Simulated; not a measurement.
## A point defect in K2S

Level of theory: DFT PBE, scalar-relativistic, plane waves, PAW. (420 eV cutoff, 2×2×2 k-mesh, shifted by half a step, Gaussian smearing of 0.01 eV, collinear spin)

Host crystal, relaxed:

```yaml
crystal:
  lattice:
    - [0.00000, 3.73104, 3.73104]
    - [3.73104, 0.00000, 3.73104]
    - [3.73104, 3.73104, 0.00000]
  atoms:
    - { symbol: K, position: [0.75000, 0.75000, 0.75000] }
    - { symbol: K, position: [0.25000, 0.25000, 0.25000] }
    - { symbol: S, position: [0.00000, 0.00000, 0.00000] }
```

Supercell of 48 atoms, rows in host cell vectors: 1 1 1; 1 -3 1; 1 1 -3. Atoms relax at the host's cell, keeping the symmetry that the supercell leaves at the site. The cell is small, so energies carry finite-size errors of tenths of an eV. The host's Kohn–Sham gap is 2.32 eV. Atoms are taken from and returned to the elements' standard states. Charged cells are corrected for image charges with the computed static dielectric tensor (mean 6.4) and aligned with the host's potential at far atoms (alignment terms reach 0.15 eV; the program doubts the alignment in some charges, where it is up to 0.15 eV). No band-filling term is added, and the Fermi level counts from the host's valence band top.

The defect is a foreign atom on a K site at (0.750, 0.750, 0.750) of the host cell.

| charge | E_f at the valence band top (eV) | over the neutral state (eV) | moment (μB) | largest move (Å) | atoms near the site |
| --- | --- | --- | --- | --- | --- |
| +1 | 0.66 | -2.46 | 5.00 | 0.62 | 4 S at 2.61 Å |
| 0 | 3.12 | 0.00 | 5.50 | 0.62 | 4 S at 2.61 Å |

Among the charges computed the stable one is +1 at the valence band top and stays so across the gap. In charge 0 the extra carrier would gain by moving to a band edge of the host, so it isn't bound in the gap. In charge 0 the cell has partly filled bands: a level of the defect may be part filled, the carrier may sit in the host's bands, or levels may cross between the k points, so transitions that involve it are doubtful. Without the alignment that the program doubts, the level (+1/0) would lie at 2.31 eV, inside the gap, so these runs don't decide whether the defect changes charge there. Fractional moments come from partly filled bands of the small cell.

Question: Which element is it? Judge by the nearest distance in charge 0 and covalent radii.
A. Zn
B. Sr
C. Mn
D. Si
E. H

Answer: C. The nearest neighbour is S at 2.61 Å, and the summed covalent radii with S are 1.36 Å for H, 2.44 Å for Mn, 2.16 Å for Si, 3.00 Å for Sr, 2.27 Å for Zn, so Mn fits best. Bonds can miss such sums by a tenth of an ångström or more.

Run times: 6 of the runs behind this took 4.4 s to 15 min of wall time each (median 61 s), on 1 to 10 threads of various AMD EPYC, Arm Neoverse and Intel Xeon processors (where recorded). Of these: PBE single point, 7.4 s on 4 threads; PBE relaxation (2 runs), 3.8 to 15 min each on 4 threads. Launch command of the longest: `dft run input.yaml --threads 4 --pin off --max-ram 6144MiB --backend cpu --events-out ev --progress --plain --runs-dir out`. The times give a sense of scale, and aren't a controlled comparison. Some machines were shared, and the program was a development build.
